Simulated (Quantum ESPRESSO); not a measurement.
# ZrO2 (P1) in Quantum ESPRESSO: reference runs

How does ZrO2 come out in PBE? The cell is run as given.

Everything below comes from runs of Quantum ESPRESSO 7.5. Logs are shortened: lines on timing, memory, paths and dates and some standing lists are left out, and cuts for length are marked.

## Step 1: Starting point

The typed cell holds 6 atoms: a = 3.596 Å, b = 3.596 Å, c = 5.177 Å, α = 90.00°, β = 90.00°, γ = 90.00°.

## Step 2: Single point, PBE

Input file pw.in:

```
&CONTROL
  calculation = 'scf'
  prefix = 'pwscf'
  outdir = './tmp'
  pseudo_dir = './pseudo'
  tprnfor = .true.
  tstress = .true.
  disk_io = 'nowf'
/
&SYSTEM
  ibrav = 0
  nat = 6
  ntyp = 2
  ecutwfc = 55
  ecutrho = 440
  nbnd = 33
  occupations = 'smearing'
  smearing = 'fd'
  degauss = 0.00367493
/
&ELECTRONS
  conv_thr = 1.2d-09
  electron_maxstep = 120
  mixing_beta = 0.5
/
ATOMIC_SPECIES
Zr    91.2240 Zr_pbe_v1.uspp.F.UPF
O     15.9990 O.pbe-n-kjpaw_psl.0.1.UPF
CELL_PARAMETERS angstrom
   3.5961000000    0.0000000000    0.0000000000
   0.0000000000    3.5961000000    0.0000000000
   0.0000000000    0.0000000000    5.1770000000
ATOMIC_POSITIONS crystal
Zr     0.9893198900    0.9974811000    0.0059312700
Zr     0.4893198900    0.4974811000    0.5059312700
O      0.9893198900    0.4974811000    0.2089312700
O      0.9893198900    0.4974811000    0.7089312700
O      0.5534005500    0.0125944900    0.2673436300
O      0.4893198900    0.9974811000    0.8029312700
K_POINTS automatic
7 7 5 0 0 0
```

Potentials or basis: SSSP 1.3 efficiency PBE.

Started as:

```console
$ OMP_NUM_THREADS=1 pw.x -in pw.in > pw.out
```

pw.out:

```text
This program is part of the open-source Quantum ESPRESSO suite
     for quantum simulation of materials; please cite
         "P. Giannozzi et al., J. Phys.:Condens. Matter 21 395502 (2009);
         "P. Giannozzi et al., J. Phys.:Condens. Matter 29 465901 (2017);
         "P. Giannozzi et al., J. Chem. Phys. 152 154105 (2020);
     in publications or presentations arising from this work. More details at

     file O.pbe-n-kjpaw_psl.0.1.UPF: wavefunction(s)  2P renormalized

     G-vector sticks info
     --------------------
     sticks:   dense  smooth     PW     G-vecs:    dense   smooth      PW
     Sum        1617     805    241                70441    24867    3969

     Using Slab Decomposition

     bravais-lattice index     =            0
     lattice parameter (alat)  =       6.7956  a.u.
     unit-cell volume          =     451.7917 (a.u.)^3
     number of atoms/cell      =            6
     number of atomic types    =            2
     number of electrons       =        48.00
     number of Kohn-Sham states=           33
     kinetic-energy cutoff     =      55.0000  Ry
     charge density cutoff     =     440.0000  Ry
     scf convergence threshold =      1.2E-09
     mixing beta               =       0.5000
     number of iterations used =            8  plain     mixing
     Exchange-correlation= SLA  PW   PBX  PBC
                           (   1   4   3   4   0   0   0)

     celldm(1)=   6.795644  celldm(2)=   0.000000  celldm(3)=   0.000000
     celldm(4)=   0.000000  celldm(5)=   0.000000  celldm(6)=   0.000000

     crystal axes: (cart. coord. in units of alat)
               a(1) = (   1.000000   0.000000   0.000000 )
               a(2) = (   0.000000   1.000000   0.000000 )
               a(3) = (   0.000000   0.000000   1.439615 )

     reciprocal axes: (cart. coord. in units 2 pi/alat)
               b(1) = (  1.000000  0.000000  0.000000 )
               b(2) = (  0.000000  1.000000  0.000000 )
               b(3) = (  0.000000  0.000000  0.694630 )

     PseudoPot. # 1 for Zr read from file:
     Zr_pbe_v1.uspp.F.UPF
     Pseudo is Ultrasoft + core correction, Zval = 12.0
     Generated by new atomic code, or converted to UPF format
     Using radial grid of  887 points,  6 beta functions with:
                l(1) =   0
                l(2) =   0
                l(3) =   1
                l(4) =   1
                l(5) =   2
                l(6) =   2
     Q(r) pseudized with  6 coefficients,  rinner =    1.200   1.200   1.200
                                                       1.200   1.200

     PseudoPot. # 2 for O  read from file:
     O.pbe-n-kjpaw_psl.0.1.UPF
     Pseudo is Projector augmented-wave + core cor, Zval =  6.0
     Generated using "atomic" code by A. Dal Corso  v.5.0.99 svn rev. 10869
     Shape of augmentation charge: BESSEL
     Using radial grid of 1095 points,  4 beta functions with:
                l(1) =   0
                l(2) =   0
                l(3) =   1
                l(4) =   1
     Q(r) pseudized with 0 coefficients

     atomic species   valence    mass     pseudopotential
     Zr               12.00    91.22400     Zr( 1.00)
     O                 6.00    15.99900     O ( 1.00)

     No symmetry found

   Cartesian axes

     site n.     atom                  positions (alat units)
         1        Zr     tau(   1) = (   0.9893199   0.9974811   0.0085387  )
         2        Zr     tau(   2) = (   0.4893199   0.4974811   0.7283463  )
         3        O      tau(   3) = (   0.9893199   0.4974811   0.3007806  )
         4        O      tau(   4) = (   0.9893199   0.4974811   1.0205882  )
         5        O      tau(   5) = (   0.5534005   0.0125945   0.3848719  )
         6        O      tau(   6) = (   0.4893199   0.9974811   1.1559120  )

     number of k points=   123  Fermi-Dirac smearing, width (Ry)=  0.0037

     Number of k-points >= 100: set verbosity='high' to print them.

     Dense  grid:    70441 G-vectors     FFT dimensions: (  45,  45,  72)

     Smooth grid:    24867 G-vectors     FFT dimensions: (  36,  36,  48)

     Check: negative core charge=   -0.000001

     Initial potential from superposition of free atoms

     starting charge      47.9957, renormalised to      48.0000

     negative rho (up, down):  1.216E-01 0.000E+00
     Starting wfcs are   42 randomized atomic wfcs

     Self-consistent Calculation

     iteration #  1     ecut=    55.00 Ry     beta= 0.50
     Davidson diagonalization with overlap
     ethr =  1.00E-02,  avg # of iterations =  2.0

     negative rho (up, down):  1.257E-01 0.000E+00

     total energy              =    -364.99418954 Ry
     estimated scf accuracy    <       2.25711740 Ry

     iteration #  2     ecut=    55.00 Ry     beta= 0.50
     Davidson diagonalization with overlap
     ethr =  4.70E-03,  avg # of iterations =  2.4

     negative rho (up, down):  1.271E-01 0.000E+00

     total energy              =    -365.62155745 Ry
     estimated scf accuracy    <       1.12565148 Ry

     iteration #  3     ecut=    55.00 Ry     beta= 0.50
     Davidson diagonalization with overlap
     ethr =  2.35E-03,  avg # of iterations =  2.0

     negative rho (up, down):  1.285E-01 0.000E+00

     total energy              =    -365.84881572 Ry
     estimated scf accuracy    <       0.03495215 Ry

     iteration #  4     ecut=    55.00 Ry     beta= 0.50
     Davidson diagonalization with overlap
     ethr =  7.28E-05,  avg # of iterations =  2.8

     negative rho (up, down):  1.307E-01 0.000E+00

     total energy              =    -365.85410406 Ry
     estimated scf accuracy    <       0.00871750 Ry

     iteration #  5     ecut=    55.00 Ry     beta= 0.50
     Davidson diagonalization with overlap
     ethr =  1.82E-05,  avg # of iterations =  4.1

     negative rho (up, down):  1.308E-01 0.000E+00

     total energy              =    -365.85499487 Ry
     estimated scf accuracy    <       0.00188478 Ry
[... 28 lines left out ...]
     iteration #  9     ecut=    55.00 Ry     beta= 0.50
     Davidson diagonalization with overlap
     ethr =  1.60E-09,  avg # of iterations =  3.9

     negative rho (up, down):  1.307E-01 0.000E+00

     total energy              =    -365.85510184 Ry
     estimated scf accuracy    <       0.00000013 Ry

     iteration # 10     ecut=    55.00 Ry     beta= 0.50
     Davidson diagonalization with overlap
     ethr =  2.68E-10,  avg # of iterations =  2.0

     negative rho (up, down):  1.307E-01 0.000E+00

     total energy              =    -365.85510186 Ry
     estimated scf accuracy    <       0.00000002 Ry

     iteration # 11     ecut=    55.00 Ry     beta= 0.50
     Davidson diagonalization with overlap
     ethr =  3.14E-11,  avg # of iterations =  2.1

     negative rho (up, down):  1.307E-01 0.000E+00

     total energy              =    -365.85510187 Ry
     estimated scf accuracy    <          2.4E-09 Ry

     iteration # 12     ecut=    55.00 Ry     beta= 0.50
     Davidson diagonalization with overlap
     ethr =  5.03E-12,  avg # of iterations =  2.0

     negative rho (up, down):  1.307E-01 0.000E+00

     End of self-consistent calculation

     Number of k-points >= 100: set verbosity='high' to print the bands.

     the Fermi energy is    14.2174 ev

!    total energy              =    -365.85510187 Ry
     estimated scf accuracy    <          4.8E-10 Ry
     smearing contrib. (-TS)   =      -0.00000000 Ry
     internal energy E=F+TS    =    -365.85510187 Ry

     The total energy is F=E-TS. E is the sum of the following terms:
     one-electron contribution =     -49.94901904 Ry
     hartree contribution      =      55.56562822 Ry
     xc contribution           =     -65.75599452 Ry
     ewald contribution        =    -267.66759402 Ry
     one-center paw contrib.   =     -38.04812250 Ry

     convergence has been achieved in  12 iterations

     negative rho (up, down):  1.307E-01 0.000E+00

     Forces acting on atoms (cartesian axes, Ry/au):

     atom    1 type  1   force =     0.00786107   -0.00040772   -0.01985458
     atom    2 type  1   force =     0.01644228    0.00413376   -0.02847538
     atom    3 type  2   force =     0.05451779    0.01709505    0.01079372
     atom    4 type  2   force =     0.00305626    0.00082156   -0.01156286
     atom    5 type  2   force =    -0.09324173   -0.02247992    0.11598201
     atom    6 type  2   force =     0.01136433    0.00083728   -0.06688291

     Total force =     0.179815     Total SCF correction =     0.000049

     Computing stress (Cartesian axis) and pressure

     negative rho (up, down):  1.307E-01 0.000E+00
          total   stress  (Ry/bohr**3)                   (kbar)     P=       58.19
   0.00064069   0.00003371  -0.00021706           94.25        4.96      -31.93
   0.00003371   0.00022402   0.00004811            4.96       32.95        7.08
  -0.00021706   0.00004811   0.00032193          -31.93        7.08       47.36

=------------------------------------------------------------------------------=
   JOB DONE.
=------------------------------------------------------------------------------=
```

Run time: 82 s. Hardware: 1 thread of AMD EPYC 9R45 (Zen 5), shared host; peak memory 0.47 GiB.

What came out:

- Free energy: -4977.7122 eV
- Pressure: 5.8 GPa
- Largest force: 3.870 eV/Å
- Band gap on the k mesh: 3.81 eV, indirect (least direct gap 3.95 eV)

Forces in eV/Å, atoms in the order of the input:
```
Zr   0.202 -0.010 -0.510
Zr   0.423  0.106 -0.732
O    1.402  0.440  0.278
O    0.079  0.021 -0.297
O   -2.397 -0.578  2.982
O    0.292  0.022 -1.720
```

Stress tensor (GPa, compression positive):
```
 9.42  0.50 -3.19
 0.50  3.30  0.71
-3.19  0.71  4.74
```

Caveat: an odd mesh through Γ misses points on the zone boundary, where band edges often lie; forces of over 1 eV/Å show positions far from the minimum, so gaps and moduli don't describe the material at rest. Expect the measured gap to be larger: semilocal functionals such as PBE lack the derivative discontinuity.
